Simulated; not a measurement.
**MgCdTe$_{2}$: how the free axis answers a strain**

MgCdTe$_{2}$, P-4m2, a = 4.649 Å, c = 6.538 Å. The structure is a Materials Project entry; whether it is the stable form wasn't checked. The program: PBE, PAW, 420 eV, Γ-centred 6×6×4 mesh on 4 atoms, Gaussian smearing 0.02 eV; no spin polarisation. Series: biaxial strain in the a-b plane, c and atoms relaxed; x is the strain in per cent. y is the change of c in per cent of 6.538 Å.

```
x (%) y (%)
 -6.0      ?
 -4.0   5.06
 -2.0   2.57
  0.0   0.00
  2.0  -2.72
  4.0  -5.51
  6.0  -8.46
```

Fit y = c1 x + c2 x² to the other rows, say what c1 measures, and predict the missing y.

Least squares on the rows shown. y = −1.322 x − 0.01457 x². With no stress along c, c1 = −2C13/C33 = -1.322. At x = -6.0 the fit asked for gives 7.41 %. The run gave 7.48 %, so the fit is 0.07 % too low, 0.44 % of the span of the series, against an rms of 0.01 % on the fitted rows. The row lies outside the fitted range. With a term in x³ added, a fit to the same known rows predicts 7.42 %, no real gain.

Cost: 7 runs of about 8.4 core-minutes in all, on Arm Neoverse V2 (shared hosts).